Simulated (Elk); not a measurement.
## BaS: equation of state with PBEsol

Crystal: BaS.

```xyz
2
Lattice="0.0000 3.1938 3.1938 3.1938 0.0000 3.1938 3.1938 3.1938 0.0000" Properties=species:S:1:pos:R:3 pbc="T T T"
Ba    0.0000    0.0000    0.0000
S     3.1938    3.1938    3.1938
```

```yaml
Program: Elk 11.2.3 (patched build)
Task: equation of state
Functional: PBEsol
Potentials_or_basis: APW+lo converged
rgkmax: 10
k_mesh: 7 × 7 × 7
Occupations: fermi-dirac, width 0.05 eV
Spin: no spin polarisation
Local_orbitals_added_to_the_species_files: "[\"Ba f\", \"S d\"]"
Muffin-tin_radii: Ba 2.8, S 2.2 bohr
gmaxvr: 20
lmaxapw: 10
lmaxo: 8
nrmtscf: 1.5
nxlo: 2
lorbcnd: yes
nempty: 8
epspot: 1e-06
epsengy: 1e-05
maxscl: 120
tforce: yes
```

The equilibrium volume is 31.74 Å³/atom and the bulk modulus is 46 GPa. The pressure derivative of the bulk modulus is 4.5.

Energy against volume, from the lowest point:
```
volume (Å³/atom)  energy (meV/atom)
          30.622               5.90
          31.273               0.85
          31.925               0.00
          32.576               2.91
          33.228               9.18
          33.879              18.45
          34.531              30.40
```

All runs of the series together: 5.5 min on 2 threads of Arm Neoverse V1, with other jobs on the host.

The run has no spin-orbit coupling, so splittings on Ba are missing.
